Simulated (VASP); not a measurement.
CeO2:

```xyz
3
Lattice="0.0000 2.7037 2.7037 2.7037 0.0000 2.7037 2.7037 2.7037 0.0000" Properties=species:S:1:pos:R:3 pbc="T T T"
Ce    0.0000    0.0000    0.0000
O     4.0555    4.0555    4.0555
O     1.3518    1.3518    1.3518
```

Base run:

* Program: VASP 6.6.1
* Functional: PBE
* Potentials or basis: VASP PAW PBE potentials, release 64 (Ce, O)
* Cutoff: 520 eV
* k mesh: 10 × 10 × 10
* Occupations: gaussian, width 0.02 eV
* Spin: collinear spin, ferromagnetic start
* Starting moments: [1.0, 0.0, 0.0] μB

Its results: band gap on the k mesh 1.98 eV, indirect (least direct gap 2.05 eV); pressure 5.8 GPa; net moment 0.00 μB per cell.

Question: The run is repeated on the same cell with these changes: functional from PBE to PBEsol. What comes out?

Answer: Band gap on the k mesh 1.98 eV, indirect (least direct gap 2.05 eV); pressure -1.0 GPa; net moment 0.00 μB per cell.

PBEsol binds more tightly than PBE, so the same cell stands under less pressure.

Caveats: the magnetic or orbital state may not be the lowest; spin-orbit coupling is left out, which moves the levels of the heavy elements; without U or exact exchange the f levels are misplaced, which can shift volumes; the PAW data sets were made with another functional, which shifts forces and pressure a little (some runs).

Wall time of the runs with 3 atoms in the input: PBE band structure, 3.1 min; PBEsol band structure, 3.4 min. They ran on one MPI rank of AMD EPYC 9R45 (Zen 5). Launch command: `mpirun -np 1 vasp_std > vasp.out`. This isn't a like-for-like benchmark. The hosts were shared with other jobs.
